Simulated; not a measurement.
Theory: DFT PBE, scalar-relativistic, plane waves, PAW. Settings: cutoff 420 eV, Γ-centred meshes spaced at most about 0.3 Å⁻¹, and about 0.25 Å⁻¹ or finer for metals (2π included), Gaussian smearing. Spin is collinear in cells that carry moments; the others ran without spin or lost their moments.

These are static total energies at zero pressure.

Compare these two cells of Mn₃B₄, each relaxed at this level.

1. (no moments)

```xyz
14
Lattice="2.9671 0.0000 0.0000 -1.4835 2.5696 0.0000 0.0000 0.0000 14.8938" Properties=species:S:1:pos:R:3 pbc="T T T"
Mn    0.0000    1.7130    3.7235
Mn    0.0000    1.7130    1.0661
Mn    0.0000    1.7130    6.3808
Mn    1.4835    0.8565    8.5131
Mn    1.4835    0.8565   11.1704
Mn    1.4835    0.8565   13.8277
B     0.0000    0.0000    5.1640
B     1.4835    0.8565    5.1918
B     0.0000    0.0000    2.2829
B     1.4835    0.8565    2.2551
B     0.0000    0.0000    9.7298
B     0.0000    1.7130    9.7021
B     0.0000    0.0000   12.6109
B     0.0000    1.7130   12.6387
```

2. (parallel moments up to 0.4 μB)

```xyz
14
Lattice="-3.0319 3.0319 3.0319 3.0319 -3.0319 3.0319 3.0319 3.0319 -3.0319" Properties=species:S:1:pos:R:3 pbc="T T T"
Mn    0.7580    0.0000    4.5478
Mn    0.0000    4.5478    0.7580
Mn    4.5478    0.7580    0.0000
Mn    2.2739    0.0000    1.5159
Mn    0.0000    1.5159    2.2739
Mn    1.5159    2.2739    0.0000
B     0.9967    4.0286   -0.9967
B     4.0286   -0.9967    0.9967
B     0.5192    0.5192    0.5192
B    -0.9967    0.9967    4.0286
B    -0.5192    2.5126    0.5192
B     2.0352    2.0352    2.0352
B     2.5126    0.5192   -0.5192
B     0.5192   -0.5192    2.5126
```

Problem. Which would you expect to be lower, and how large is the difference?

Solution. Cell 1 is lower, by 265 meV/atom. Cell 1 has space group P6_3/mmc (No. 194), 8.1 Å³/atom and no gap on its mesh; cell 2 has space group I-43d (No. 220), 8.0 Å³/atom and no gap. Counting B atoms around Mn (those within 1.25 times the shortest such distance or 1.15 times the sum of covalent radii; a slash parts the counts of unlike sites), cell 1 has Mn 6/12 and cell 2 has Mn 8. Cell 1 holds B–B nets (shortest 1.71 Å); in cell 2 the shortest B–B distance is 2.25 Å. Their magnetic states differ too. Both come from invented guesses. The lowest form computed isn't among them: it has space group Immm (No. 71), 8.0 Å³/atom, is reached from a cell as deposited in COD and lies 184 meV/atom below the best shown.

Another magnetic order may lie lower. Cells relaxed within their symmetry can be saddle points. Some candidate types were left out of the draw beforehand, so a known form may be missing.
